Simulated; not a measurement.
A surface is cut from this relaxed crystal of Si:

```
Si
1.0
     0.00000   -2.71650   -2.71650
     2.71650    0.00000   -2.71650
     2.71650   -2.71650    0.00000
Si
2
Cartesian
  0.0000 0.0000 0.0000
  4.0748 -4.0748 -4.0748
```

Miller indices refer to the conventional cell of Fd-3m (No. 227), a = 5.433 Å, b = 5.433 Å, c = 5.433 Å, α = 90.00°, β = 90.00°, γ = 90.00°. The bulk's gap is 0.46 eV.

The (110) slab of 6 planes, 9.6 Å thick with 15 Å of vacuum as cut; outer planes Si (top) and Si (bottom).

Computed with DFT PBEsol, scalar-relativistic, plane waves, PAW. Plane waves to 420 eV, a k mesh through Γ of 9×7×1 on the computed 12-atom cell and Gaussian smearing (0.05 eV); no spin polarisation. A dipole correction removes the field between periodic images along c.

This cut of an insulator is polar or leaves open shells, so the slab is metallic here; real surfaces compensate by reconstruction or adsorbates.

Results for the relaxed slab:

For the relaxed slab, the surface energy (mean of both faces) is 1.86 J/m², the gap of the slab on the mesh is none (metal or semimetal) and the work function is 4.80 eV.

Relaxation lowers the energy by 0.079 J/m² a face; the largest move is 0.229 Å.

```tsv
plane (bottom to top)	atoms	spacing to next, bulk (Å)	relaxed (Å)	change (%)
1	Si2	1.921	1.736	-9.6
2	Si2	1.921	1.892	-1.5
3	Si2	1.921	1.923	+0.1
4	Si2	1.921	1.892	-1.5
5	Si2	1.921	1.736	-9.6
6	Si2
```

Gaps are read on the k points sampled, so a band crossing between them can be missed.

Wall-clock times, where recorded: PBEsol cell relaxation (2 atoms), 5 s; PBEsol single point (2 runs, 2 to 12 atoms), 3.1 to 31 s each; PBEsol relaxation (12 atoms), 3.7 min. They ran on one thread of Intel Xeon Platinum 8259CL (Skylake/Cascade Lake). The times give a sense of scale, and aren't a controlled comparison. The hosts were shared with other jobs. The program was a development build.
